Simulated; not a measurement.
# Stiffness of LaZn from strained cells

```xyz
2
Lattice="3.7562 0.0000 0.0000 0.0000 3.7562 0.0000 0.0000 0.0000 3.7562" Properties=species:S:1:pos:R:3 pbc="T T T"
La    0.0000    0.0000    0.0000
Zn    1.8781    1.8781    1.8781
```

Atoms are numbered in the order listed.

Conventional cell: a = 3.756 Å, b = 3.756 Å, c = 3.756 Å, α = 90.00°, β = 90.00°, γ = 90.00°. La (atom 1) is surrounded by 8 Zn at 3.25 Å. Zn (atom 2) is surrounded by 8 La at 3.25 Å.

Structure from Materials Project entry mp-2615 (possibly hypothetical), not relaxed further.

No spin–orbit coupling, which matters for the heavy atoms here.

These are results of an electronic-structure code, DFT, PBE, all-electron LAPW, scalar-relativistic, not measurements.

Settings: a Γ-centred 9×9×9 k mesh, Fermi–Dirac smearing of 0.08 eV, basis error target 0.5 meV/atom, no spin polarisation.

The unstrained cell is at 0.44 GPa. Large strains and very small stresses are left out. Each strain is applied once, with fractional coordinates held (clamped ions), and σ below is the change of stress, positive in tension. One finite strain gives stress–strain coefficients at this pressure with an error of the order of the strain times third-order constants, a few per cent for each per cent of strain. In a metal the k mesh adds noise of tens of per cent to soft shears.

(1) Estimate the stiffness probed by this change, and the stress that it gives: x and y strained by +1.5 %, z held.

(2) What do those two numbers (x and y strained by +1.5 %, z held) give for C11, and is the cell stable to tetragonal shear?

Results:

(1) σxx = 1.50 GPa, σzz = 1.06 GPa and εxx = εyy = 0.0150, so C12 = σzz/(2εxx) = 35 GPa and C11 + C12 = σxx/εxx = 100 GPa.

(2) C11 = 100 − 35 = 65 GPa and C11 − C12 = 30 GPa: positive, so stable to it.

Of two timed runs behind this (inputs of 2 atoms), the shorter needed 13 s of wall time and the longer 23 s, on one thread (processor not recorded). The program was a development build.
